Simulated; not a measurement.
**BN: the effect of functional**

BN:

```
N B
1.0
     0.00000    3.49532    2.16609
     1.25163    0.00000    2.16609
     1.25163    3.49532    0.00000
N B
1 1
Direct
  0.66665 0.66665 0.33335
  0.00005 0.00005 0.99995
```

Measurements of this composition are mostly on another form, of space group No. 194.

Alike in all runs:

```yaml
Program: an electronic-structure code
Task: band structure
Potentials_or_basis: all-electron LAPW, scalar-relativistic
Basis_error_allowed: 0.001 eV/atom
k_mesh: 13 × 13 × 13
Occupations: fermi-dirac, width 0.05 eV
Spin: no spin polarisation
```

| functional | cutoff | gap on the mesh (eV) | pressure (GPa) |
| --- | --- | --- | --- |
| LDA | 527 eV (chosen from the basis error) | ? | ? |
| PBEsol | 525 eV (chosen from the basis error) | 3.80 | 0.5 |
| r2SCAN | 525 eV (chosen from the basis error) | 4.38 | -0.5 |

Q: What does the run with functional LDA give?

A: gap on the mesh 3.70 eV; pressure -4.1 GPa.

Caveats: the mesh misses the band edges, which the band path finds closer together.

Runs at the PBE level aren't shown here.

Wall-clock times with 2 atoms in the input: LDA band structure, 76 s; PBEsol band structure, 77 s; r2SCAN band structure, 82 s. They ran on one thread of Arm Neoverse V1. Each time covers all that its run computed. The hosts were shared, so the times are rough. The program was a development build.
